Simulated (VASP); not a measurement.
**NbP: equation of state with PBE**

NbP:

```xyz
4
Lattice="-1.6625 1.6625 5.6900 1.6625 -1.6625 5.6900 1.6625 1.6625 -5.6900" Properties=species:S:1:pos:R:3 pbc="T T T"
Nb    0.0000    1.6625    2.8450
Nb    0.0000    0.0000    0.0000
P     1.6625    0.0000    2.8450
P     0.0000    0.0000    5.6900
```

Measurements of this composition are mostly on another form, of space group No. 109.

```
Program             : VASP 6.6.1
Task                : equation of state
Functional          : PBE
Potentials or basis : VASP PAW PBE potentials, release 64 (Nb_sv, P)
Cutoff              : 520 eV
k mesh              : 11 × 11 × 11
Occupations         : fermi-dirac, width 0.05 eV
Spin                : no spin polarisation
```

The equilibrium volume is 17.40 Å³/atom (rough: see the caveat). The bulk modulus at fixed shape and positions is 150 GPa (rough).

Energy against volume, from the lowest point:
```tsv
volume (Å³/atom)	energy (meV/atom)
14.783	210.78
15.098	149.24
15.412	98.32
15.727	57.05
16.041	24.53
16.356	0.00
```

All runs of the series together: 46 min on 1 thread of Intel(R) Xeon(R) Platinum 8559C (Emerald Rapids) (shared host).

Caveat: the minimum lies near or beyond the end of the volumes run; the cell was scaled at fixed shape and fractional positions, which overstates the stiffness of a crystal with free parameters, most of all of layers and chains.
